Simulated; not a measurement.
Al2O3: moving Al off its site

Al2O3, R-3c, a = 4.759 Å, c = 12.995 Å. The program: r2SCAN, PAW, 500 eV, Γ-centred 6×6×6 mesh on 10 atoms, Gaussian smearing 0.05 eV; no spin polarisation.

```
Al O
1.0
     2.37957    1.37385    4.33164
    -2.37957    1.37385    4.33164
     0.00000   -2.74769    4.33164
Al O
4 6
Direct
  0.85192 0.85192 0.85192
  0.64808 0.64808 0.64808
  0.14808 0.14808 0.14808
  0.35192 0.35192 0.35192
  0.05639 0.44361 0.75000
  0.75000 0.05639 0.44361
  0.44361 0.75000 0.05639
  0.94361 0.55639 0.25000
  0.25000 0.94361 0.55639
  0.55639 0.25000 0.94361
```

Atom 1 (Al) moves by x along the unit vector (0.496, -0.740, 0.453), with its periodic images; all else is held. y is the free energy of the cell over the start, F the force along the path summed over the moved atoms.

| x (Å) | y (meV) | F (eV/Å) |
| --- | --- | --- |
| -0.1000 | ? | ? |
| -0.0667 | 42.8 | 1.27 |
| -0.0333 | 10.8 | 0.64 |
| 0.0000 | 0.0 | 0.00 |
| 0.0167 | 2.8 | -0.34 |
| 0.0333 | 11.3 | -0.69 |
| 0.0500 | 25.8 | -1.05 |
| 0.0667 | 46.4 | -1.43 |
| 0.0833 | 73.5 | -1.83 |
| 0.1000 | 107.5 | -2.25 |

Fit y = c2 x² + c3 x³ + c4 x⁴ to the energies of the other rows, give the force constant, and predict energy and force of the missing row.

Least squares on the rows shown. y = 9947 x² + 6156 x³ + 18790 x⁴. The force constant is 2 c2 = 19.9 eV/Å² (for all images moving together, not for a lone atom). The force −dy/dx at the missing row is 1.88 eV/Å (computed 1.88). At x = -0.1000 the fit asked for gives 95.2 meV. The run gave 95.3 meV, so the fit is 0.1 meV too low, a small miss on the scale of the series.

Run times: 10 of the runs behind this (r2SCAN single point; inputs of 10 atoms) needed 3.2 to 16 s of wall time each (median 14 s), on 2 threads of AMD EPYC 9R45 (Zen 5). Launch command: `dft run input.yaml --threads 2 --pin off --max-ram 5120MiB --backend cpu --events-out ev --progress --plain --runs-dir out`. The hosts were shared, so the times are rough. The program was a development build.
